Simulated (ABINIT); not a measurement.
Runs of ABINIT 10.8.3 (patched build) on SnS. The structure is orthorhombic, space group Cmcm (No. 63). Conventional cell: a = 4.148 Å, b = 11.480 Å, c = 4.177 Å, α = 90.00°, β = 90.00°, γ = 90.00°. Sn (site symmetry m2m) has 5 S at 2.63 to 2.96 Å as nearest neighbours. S (site symmetry m2m) is surrounded by 5 Sn at 2.63 to 2.96 Å. Measurements of this composition are mostly on another form, of space group No. 62.

```tsv
level	gap on the mesh (eV)	pressure (GPa)	largest force (eV/Å)
LDA	0.80	-5.9	0.54
revPBE	0.86	(b)	0.39
PBEsol	0.78	-4.5	0.47
BLYP	(a)	2.6	0.35
RPBE	0.87	0.1	0.38
AM05	0.81	-4.1	0.51
PW91	0.86	-1.7	0.41
WC	0.79	-4.4	0.45
```

Alike in all rows: task single point; potentials or basis JTH PAW PBE v2.0; no spin polarisation; cell as given; k mesh 7 × 7 × 7; cutoff (eV) 707; smearing fermi-dirac 0.05 eV.

**Question.** Estimate the missing entries.

**Answer.** (a) 0.97; (b) -0.4.

Caveats: the PAW data sets were made with another functional, which shifts forces and pressure a little; spin-orbit coupling is left out, which moves the levels of the heavy elements; an odd mesh through Γ misses points on the zone boundary, where band edges often lie; the cell was measured hot, at 905 K.

A k mesh can miss the band edges, and the runs leave out spin-orbit coupling on Sn.

Runs at the PBE level aren't shown here.

Cost: 8 timed runs behind this (inputs of 4 atoms) took 4.8 to 6.9 min of wall time each (median 5.2 min), on one thread of Arm Neoverse V1 or Intel Xeon Platinum 8259CL (Skylake/Cascade Lake). For example: LDA single point, 4.8 min; PBEsol single point, 5 min; revPBE single point, 5.3 min; PW91 single point, 6.9 min. Each time covers all that its run computed. The hosts were shared with other jobs, which can slow a run.
